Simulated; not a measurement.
Input deck for the program, then the block of the output on the nuclei.

The start is an entry of the Crystallography Open Database (COD).

```yaml
crystal:
  lattice:
    - [-1.9495, 1.9495, 10.2]
    - [1.9495, -1.9495, 10.2]
    - [1.9495, 1.9495, -10.2]
  atoms:
    - { symbol: Sr, position: [0.5, 0.5, 0.0] }
    - { symbol: Sr, position: [0.315, 0.315, 0.0] }
    - { symbol: Sr, position: [0.685, 0.685, 0.0] }
    - { symbol: Ti, position: [0.095, 0.095, 0.0] }
    - { symbol: Ti, position: [0.905, 0.905, 0.0] }
    - { symbol: O, position: [0.0, 0.0, 0.0] }
    - { symbol: O, position: [0.19, 0.19, 0.0] }
    - { symbol: O, position: [0.81, 0.81, 0.0] }
    - { symbol: O, position: [0.595, 0.095, 0.5] }
    - { symbol: O, position: [0.095, 0.595, 0.5] }
    - { symbol: O, position: [0.405, 0.905, 0.5] }
    - { symbol: O, position: [0.905, 0.405, 0.5] }
kpoints:
  mp_grid: { grid: [7, 7, 7] }
scf:
  occupations: { method: fermi_dirac, width: 0.02 }
hamiltonian:
  xc: pbe
  pseudopotentials: { kind: paw }
output:
  forces: true
  stress: true
  populations: true
  efg:
    quadrupole_moments_barn: { Sr: 0.305, Ti: 0.247, O: -0.02558 }
    contact_densities: true
relax:
  f_tol: 0.02
  max_steps: 60
```

```sh
dft run input.yaml --threads 1 --pin off --max-ram 2560MiB --backend cpu --events-out ev --progress --plain --runs-dir out
```

The run relaxes the ions first, and the block belongs to the relaxed positions.

Of the output, the block on the nuclei alone is shown; the set-up, the SCF iterations, energies, forces and stress are cut. One atom of each set with nearly equal values is shown.

```
--- PAW observables at the nuclei: V_zz in 10²¹ V/m², potentials from the cell's mean, atoms counted from 1 ---
  atom   1  Sr V_zz =    +1.354768   η = 0.0000   by run symmetry: allowed   C_q = +9.9912 MHz
            electrostatic potential = -5512.050952 V   contact ρ = 401062.045102 e/Å³
  atom   2  Sr V_zz =    -4.598931   η = 0.0000   by run symmetry: allowed   C_q = -33.9165 MHz
            electrostatic potential = -5512.186041 V   contact ρ = 401063.713654 e/Å³
  atom   4  Ti V_zz =    +0.049173   η = 0.0000   by run symmetry: allowed   C_q = +0.2937 MHz
            electrostatic potential = -2528.778182 V   contact ρ = 56792.409663 e/Å³
  atom   6  O  V_zz =    +1.555101   η = 0.0000   by run symmetry: allowed   C_q = -0.9619 MHz
            electrostatic potential = -626.475305 V   contact ρ = 2157.135886 e/Å³
  atom   7  O  V_zz =    -0.590004   η = 0.0000   by run symmetry: allowed   C_q = +0.3649 MHz
            electrostatic potential = -626.457246 V   contact ρ = 2157.404658 e/Å³
  atom   9  O  V_zz =    +1.218013   η = 0.5064   by run symmetry: allowed   C_q = -0.7534 MHz
            electrostatic potential = -626.161094 V   contact ρ = 2156.990617 e/Å³
```

The relaxation (5 steps) took 1.7 min of wall time (1.7 min of CPU time) and 0.74 GiB at its peak, on 1 thread of Intel Xeon Platinum 8259CL CPU @ 2.50GHz (Skylake/Cascade Lake) (x86_64; 44 cores open to the job, memory cap 2.5 GiB, no GPU), a shared host with a load of 0.6 a core.

Without spin–orbit coupling (the program notes it for Sr) the gradients can shift by some per cent, and by up to a factor of two, as the program warns.
